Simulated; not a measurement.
YAu: levels along high-symmetry lines

```xyz
2
Lattice="3.5590 0.0000 0.0000 0.0000 3.5590 0.0000 0.0000 0.0000 3.5590" Properties=species:S:1:pos:R:3 pbc="T T T"
Y     1.7795    1.7795    1.7795
Au    0.0000    0.0000    0.0000
```

Atom numbers follow the list: Y1, Au2.

The cell is COD entry 1510318, as deposited and not checked against the literature; nothing was relaxed.

No spin–orbit coupling, which matters for the heavy atoms here.

Theory: DFT, PBE, all-electron LAPW, scalar-relativistic.

Sampling and basis: a Γ-centred 10×10×10 k mesh, Fermi–Dirac smearing of 0.05 eV, basis error target 1 meV/atom, no spin polarisation.

Points in fractions of the reciprocal vectors of this cell: Γ (0, 0, 0), X (0, 0.5, 0), M (0.5, 0.5, 0), R (0.5, 0.5, 0.5). The path joins them by straight lines in the order Γ–X–M–Γ–R–X–R–M; legs that retrace an earlier one aren't tabulated. Energies are in eV from the Fermi level.

Q: Metal or insulator at this level of theory?

A: No gap opens: metallic or semimetallic.

Q: Tabulate bands 28 to 33, counted from the lowest band of the run, along the path.

A: 
```json
{"k (1/Å)": "0.00", "point": "Γ", "band 28": "-4.44", "band 29": "-4.44", "band 30": "0.91", "band 31": "0.91", "band 32": "4.47", "band 33": "4.47"}
{"k (1/Å)": "0.22", "point": "", "band 28": "-4.47", "band 29": "-4.42", "band 30": "0.78", "band 31": "0.89", "band 32": "3.47", "band 33": "3.47"}
{"k (1/Å)": "0.44", "point": "", "band 28": "-4.53", "band 29": "-4.36", "band 30": "0.24", "band 31": "0.46", "band 32": "2.35", "band 33": "2.35"}
{"k (1/Å)": "0.66", "point": "", "band 28": "-4.50", "band 29": "-4.31", "band 30": "-1.38", "band 31": "0.13", "band 32": "1.62", "band 33": "1.62"}
{"k (1/Å)": "0.88", "point": "X", "band 28": "-4.28", "band 29": "-3.33", "band 30": "-2.96", "band 31": "-0.01", "band 32": "1.37", "band 33": "1.37"}
{"k (1/Å)": "1.10", "point": "", "band 28": "-4.40", "band 29": "-3.00", "band 30": "-2.83", "band 31": "0.27", "band 32": "1.36", "band 33": "1.68"}
{"k (1/Å)": "1.32", "point": "", "band 28": "-4.60", "band 29": "-3.06", "band 30": "-1.78", "band 31": "0.95", "band 32": "1.16", "band 33": "2.45"}
{"k (1/Å)": "1.54", "point": "", "band 28": "-3.98", "band 29": "-2.97", "band 30": "-0.55", "band 31": "0.62", "band 32": "1.49", "band 33": "3.33"}
{"k (1/Å)": "1.77", "point": "M", "band 28": "-3.74", "band 29": "-2.77", "band 30": "0.22", "band 31": "0.22", "band 32": "1.43", "band 33": "3.76"}
{"k (1/Å)": "2.08", "point": "", "band 28": "-4.11", "band 29": "-3.42", "band 30": "-0.36", "band 31": "0.46", "band 32": "1.53", "band 33": "3.04"}
{"k (1/Å)": "2.39", "point": "", "band 28": "-4.52", "band 29": "-4.47", "band 30": "0.05", "band 31": "0.77", "band 32": "1.24", "band 33": "2.38"}
{"k (1/Å)": "2.70", "point": "", "band 28": "-4.50", "band 29": "-4.39", "band 30": "0.75", "band 31": "0.88", "band 32": "2.53", "band 33": "3.06"}
{"k (1/Å)": "3.01", "point": "Γ", "band 28": "-4.44", "band 29": "-4.44", "band 30": "0.91", "band 31": "0.91", "band 32": "4.47", "band 33": "4.47"}
{"k (1/Å)": "3.40", "point": "", "band 28": "-4.56", "band 29": "-4.40", "band 30": "0.83", "band 31": "0.83", "band 32": "2.03", "band 33": "3.28"}
{"k (1/Å)": "3.78", "point": "", "band 28": "-4.80", "band 29": "-4.73", "band 30": "0.56", "band 31": "0.56", "band 32": "1.78", "band 33": "2.37"}
{"k (1/Å)": "4.16", "point": "", "band 28": "-4.15", "band 29": "-3.33", "band 30": "-0.88", "band 31": "-0.88", "band 32": "2.56", "band 33": "3.80"}
{"k (1/Å)": "4.54", "point": "R", "band 28": "-3.71", "band 29": "-1.77", "band 30": "-1.77", "band 31": "-1.77", "band 32": "0.01", "band 33": "5.45"}
{"k (1/Å)": "4.85", "point": "", "band 28": "-3.99", "band 29": "-2.73", "band 30": "-1.43", "band 31": "-1.06", "band 32": "2.10", "band 33": "3.85"}
{"k (1/Å)": "5.17", "point": "", "band 28": "-4.63", "band 29": "-3.05", "band 30": "-1.42", "band 31": "0.14", "band 32": "1.96", "band 33": "3.50"}
{"k (1/Å)": "5.48", "point": "", "band 28": "-4.50", "band 29": "-3.03", "band 30": "-2.51", "band 31": "0.55", "band 32": "1.06", "band 33": "2.22"}
{"k (1/Å)": "5.79", "point": "X", "band 28": "-4.28", "band 29": "-3.33", "band 30": "-2.96", "band 31": "-0.01", "band 32": "1.37", "band 33": "1.37"}
{"k (1/Å)": "7.04", "point": "R", "band 28": "-3.71", "band 29": "-1.77", "band 30": "-1.77", "band 31": "-1.77", "band 32": "0.01", "band 33": "5.45"}
{"k (1/Å)": "7.26", "point": "", "band 28": "-3.72", "band 29": "-2.27", "band 30": "-1.55", "band 31": "-1.55", "band 32": "1.27", "band 33": "4.17"}
{"k (1/Å)": "7.48", "point": "", "band 28": "-3.73", "band 29": "-2.60", "band 30": "-0.95", "band 31": "-0.95", "band 32": "2.68", "band 33": "3.45"}
{"k (1/Å)": "7.70", "point": "", "band 28": "-3.74", "band 29": "-2.73", "band 30": "-0.19", "band 31": "-0.19", "band 32": "1.74", "band 33": "4.28"}
{"k (1/Å)": "7.92", "point": "M", "band 28": "-3.74", "band 29": "-2.77", "band 30": "0.22", "band 31": "0.22", "band 32": "1.43", "band 33": "3.76"}
```

Timing: the run behind this (2 atoms in its input) needed 33 s of wall time on one thread (processor not recorded). Launch command: `dft run input.yaml --threads 1 --pin off --max-ram 2048MiB --backend cpu --events-out ev --progress --plain --runs-dir out`. The program was a development build.
